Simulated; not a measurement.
# MnHg: response to biaxial strain in the a-b plane

An exercise on one series of results from a longer session: the logs are not shown, and one member is left open.

Computed with an electronic-structure code (DFT PBEsol, scalar-relativistic, plane waves, PAW, unless a step's input says otherwise).

2 further runs of the same task are left out: 2 set aside as unsound or not needed.

### The system as given

Symmetry: Pm-3m, No. 221, cubic system. The conventional cell has a = 3.240 Å, b = 3.240 Å, c = 3.240 Å, α = 90.00°, β = 90.00°, γ = 90.00°. Mn (site symmetry m-3m) is surrounded by 8 Hg at 2.81 Å. Around Hg (site symmetry m-3m) lie 8 Mn at 2.81 Å.

As a file:

```
CELL_PARAMETERS angstrom
3.23958 0.00000 0.00000
0.00000 3.23958 0.00000
0.00000 0.00000 3.23958
ATOMIC_POSITIONS crystal
Mn 0.50000 0.50000 0.50000
Hg 0.00000 0.00000 0.00000
```

This cell was relaxed beforehand with the same method: volume 17.00 Å³/atom, gap on the mesh none (metal), site moments up to 3.7 μB.

Set-up of the first run:

Input file input.yaml:

```yaml
crystal:
  lattice:
    - [3.2395819614, 0.0, 0.0]
    - [0.0, 3.2395819614, 0.0]
    - [0.0, 0.0, 3.2395819614]
  atoms:
    - { symbol: Mn, position: [0.5, 0.5, 0.5], spin: 4.04 }
    - { symbol: Hg, position: [0.0, 0.0, 0.0] }
basis:
  ecutwfc: 420
kpoints:
  mp_grid: { grid: [16, 16, 16] }
hamiltonian:
  xc: pbesol
scf:
  occupations: { method: gaussian, width: 0.1 }
output:
  forces: true
  stress: true
  eigenvalues: true
  populations: true
magnetization:
  spin_polarized: true
```

The run is started by

```console
$ dft run input.yaml --threads 1 --pin off --max-ram 2560MiB --backend cpu --events-out ev --progress --plain --runs-dir out
```

Among the steps run: Zero strain; At -2.0 %; Strain +2.0 %; Strain -4.0 %; At +4.0 %; Strain -6.0 %; The cell strained by +6.0 %.

One of the session's tables, all rows but one given; the rest of the session is left out.

Lengths are those of the vectors of the cell that was run; stresses in GPa:

```
strain (%)  ΔE (meV/atom)  a (Å)  b (Å)  c (Å)  moment (μB/cell)
      -6.0           -1.0  3.045  3.045  3.650              3.63
      -4.0            0.0  3.110  3.110  3.517              3.70
      -2.0           -0.3  3.175  3.175  3.379              3.73
      +0.0            0.0  3.240  3.240  3.240              3.74
      +2.0              ?      ?      ?      ?                 ?
      +4.0            5.3  3.369  3.369  3.049              3.76
      +6.0           16.8  3.434  3.434  2.978              3.77
```

Q: Estimate the row for strain (%) = +2.0 from the others.

Worked estimate for «ΔE (meV/atom)». A straight line through the neighbours (0.0, 0.0) and (4.0, 5.3) gives 0.0 + (5.3 − 0.0) × (2.0 − 0.0) / (4.0 − 0.0) = 2.6; a parabola fitted to 4 rows on both sides gives 0.8.

**Answer.** ΔE (meV/atom): 0.1; a (Å): 3.304; b (Å): 3.304; c (Å): 3.142; moment (μB/cell): 3.77. In «ΔE (meV/atom)» the line misses by +2.5 and the parabola by +0.7.

ΔE is over the unstrained cell. Stress in GPa, positive in compression, on the Cartesian axes of the input. 

Wall times with 2 atoms in the input: PBEsol single point, 10 s; PBEsol cell relaxation (7 runs), 81 s to 2.9 min each. They ran on one thread of Arm Neoverse V1 or Intel Xeon 6975P-C (Granite Rapids). Each time covers all that its run computed. The hosts were shared with other jobs. The program was a development build.
